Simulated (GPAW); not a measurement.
## Cd2SeS in GPAW: the effect of functional

The system is Cd2SeS, a slab with vacuum.

```
Cd Se S
1.0
     4.29765    0.00000    0.00000
    -2.14883    3.72188    0.00000
     0.00000    0.00000   26.43793
Cd Se S
4 2 2
Cartesian
  0.0000 0.0000 7.5000
  0.0000 2.4813 11.1400
  0.0000 0.0000 14.5079
  0.0000 2.4813 18.1479
  0.0000 2.4813 8.4497
  0.0000 2.4813 15.4576
  0.0000 0.0000 11.9301
  0.0000 0.0000 18.9379
```

The cell isn't the ideal one: the (0 0 1) slab of Cd2SeS, cut from the database cell, not relaxed.

Alike in all runs:

- Program: GPAW 26.7.0
- Task: single point
- Cutoff: 450 eV
- Basis: pw
- k mesh: 7 × 7 × 1
- Occupations: fermi-dirac, width 0.05 eV
- Spin: no spin polarisation

```csv
functional,potentials or basis,largest force (eV/Å),work function (eV)
LDA,the program's PAW data sets (release 1.2.1) made for this functional,0.87,7.07
PBEsol,PAW data sets generated in the run's folder for this functional,0.75,6.90
RPBE,the program's PAW data sets (release 1.2.1) made for this functional,0.75,6.80
r2SCAN,GPAW PAW data sets (gpaw-data 1.2.1),?,?
vdW-DF-cx,GPAW PAW data sets (gpaw-data 1.2.1),0.64,6.97
BEEF-vdW,GPAW PAW data sets (gpaw-data 1.2.1),0.68,7.16
revPBE,the program's PAW data sets (release 1.2.1) made for this functional,0.75,6.79
WC,PAW data sets generated in the run's folder for this functional,0.75,6.89
```

Q: What does the run with functional r2SCAN give?

A: Largest force 0.76 eV/Å; work function 7.19 eV.

Caveats: the PAW data sets were made with another functional, which shifts forces and pressure a little (some runs).

Runs at the PBE level aren't shown here.

Cost: 8 timed runs behind this (inputs of 8 atoms) needed 3 to 15 min of wall time each (median 4.5 min), on one thread of Arm Neoverse V1. For example: LDA single point, 3 min; WC single point, 3.4 min; RPBE single point, 4.4 min; revPBE single point, 4.5 min; vdW-DF-cx single point, 14 min; r2SCAN single point, 15 min. The times give a sense of scale, and aren't a controlled comparison. The hosts were shared with other jobs.
